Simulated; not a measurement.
## Cu2O with nitrogen replacing O: Gradients around a point defect

Defect: nitrogen replacing O, cell charge -1, 24 atoms; a supercell of Cu2O (cuprite type, Pn-3m) built from an entry of the Crystallography Open Database (COD), with the ions relaxed around the defect (PBE).

Space group I-43m (No. 217); a = 8.5200 Å.

| site | Wyckoff | site symmetry | x | y | z |
| --- | --- | --- | --- | --- | --- |
| Cu1 | 8c | .3m | 0.1225 | 0.1225 | 0.1225 |
| Cu2 | 24g | ..m | 0.1255 | 0.1255 | 0.6247 |
| N | 2a | -43m | 0.0000 | 0.0000 | 0.0000 |
| O18 | 6b | -42.m | 0.0000 | 0.0000 | 0.5000 |
| O21 | 8c | .3m | 0.2489 | 0.2489 | 0.2489 |

One atom of each set is listed; the run and its k-mesh use a cell of 24 atoms with edges of 7.38, 7.38, 7.38 Å.

Computed with an electronic-structure code: DFT, PBE, plane waves and PAW, scalar-relativistic, 420 eV cutoff, Γ-centred 3×3×3 k-points, Fermi–Dirac smearing 0.01 eV, cell charge -1.

Conventions: |V_zz| ≥ |V_yy| ≥ |V_xx|, η = (V_xx − V_yy)/V_zz, C_Q = eQV_zz/h.

Moments used: Q(14N) = 20.44 mb; Q(63Cu) = -220.0 mb; Q(17O) = -25.58 mb.

The last gradient column comes from a run on the pure host: its own cell of 6 atoms at the same lattice, PBE, 8×8×8 k-points, ions relaxed with PBE. Small differences can come from the two k-meshes. Its pressure is 3 GPa.

Question: What gradients do the nuclei at and around the defect feel?

Answer: The run is not spin-polarised.

| site | atoms alike | distance (Å) | V_zz (10²¹ V/m²) | η | C_Q (MHz) | V_zz (η) in the pure host |
| --- | --- | --- | --- | --- | --- | --- |
| N | 1 | 0.00 | 0.00 | – | 0 | O 0.00 |
| Cu1 | 4 | 1.81 | -6.97 | 0.00 | 37.1 | -5.30 (0.00) |
| Cu2 | 12 | 3.54 | -5.78 | 0.26 | 30.8 | -5.30 (0.00) |
| O21 | 4 | 3.67 | -1.24 | 0.00 | 0.768 | 0.00 |
| O18 | 3 | 4.26 | -0.85 | 0.00 | 0.524 | 0.00 |

Against the pure host, among the host's own atoms, the gradient tensor moves most on Cu1 at 1.81 Å, by 1.67 along its most changed direction (V_zz from -5.30 to -6.97); on O18, the farthest listed (4.26 Å), it moves by 0.85.

The impurity has 4 Cu at 1.81 Å.

The defect repeats with the cell of 24 atoms, so it feels its images. O21 and O18 lie about as near to a second image as to the first, so V_zz and η there (zeros too) aren't those beside a lone defect. The relaxation keeps the site symmetry -43m of the start, so the impurity can't leave its site; a start off the site could end lower. A uniform background compensates the cell's charge. Semilocal functionals underestimate gradients at Cu(I) with two or three neighbours, in Cu₂O by a fifth to nearly a half. With a gap of 0.5 eV on this mesh, small gradients can still move by 0.1 × 10²¹ V/m² or more as the k-mesh gets denser.

The relaxation (4 steps) took 2 min of wall time (2 min of CPU time) and 0.86 GiB at its peak, on 1 thread of Arm Neoverse V2 (aarch64; 8 cores open to the job, memory cap 3.0 GiB, no GPU), a shared host with a load of 0.1 a core.
